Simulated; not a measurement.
TaC:

```
CELL_PARAMETERS angstrom
0.00000 2.22300 2.22300
2.22300 0.00000 2.22300
2.22300 2.22300 0.00000
ATOMIC_POSITIONS crystal
Ta 0.00000 0.00000 0.00000
C 0.50000 0.50000 0.50000
```

| Quantity | Value |
| --- | --- |
| Program | unnamed code |
| Task | relaxation of cell and atoms |
| Functional | BLYP |
| Dispersion | D4 |
| Potentials or basis | all-electron LAPW, scalar-relativistic |
| Basis error allowed | 0.001 eV/atom |
| k mesh | 10 × 10 × 10 |
| Occupations | fermi-dirac, width 0.05 eV |
| Spin | no spin polarisation |

At the start: volume 10.99 Å³/atom.

Q: Where does the relaxation end?

A: Over 5 steps the energy falls by 7.2 meV/atom and the volume is 11.27 Å³/atom (+2.6 %); space group Fm-3m (No. 225, to 0.05 Å).

Step by step:
```csv
step,energy change (eV),largest force (eV/Å),volume (Å³)
1,0.0000,0.0000,21.97
2,-0.0108,0.0000,22.83
3,-0.0144,0.0000,22.55
4,-0.0144,0.0000,22.53
5,-0.0144,0.0000,22.53
```

Final structure:
```cif
data_structure
_symmetry_space_group_name_H-M 'P 1'
_symmetry_Int_Tables_number 1
_cell_length_a 3.1705
_cell_length_b 3.1705
_cell_length_c 3.1705
_cell_angle_alpha 60.000
_cell_angle_beta 60.000
_cell_angle_gamma 60.000
_cell_volume 22.53
loop_
_atom_site_label
_atom_site_type_symbol
_atom_site_fract_x
_atom_site_fract_y
_atom_site_fract_z
_atom_site_occupancy
Ta1 Ta 0.00000 0.00000 0.00000 1
C1 C 0.50000 0.50000 0.50000 1
```

Timing: the BLYP+D4 cell relaxation behind this (2 atoms in its input) needed 20 s of wall time on one thread of Intel Xeon 6975P-C (Granite Rapids), with a peak memory of 0.38 GiB. Command: `dft run input.yaml --threads 1 --pin off --max-ram 3072MiB --backend cpu --events-out ev --progress --plain --runs-dir out`. The host was shared with other jobs. The program was a development build.
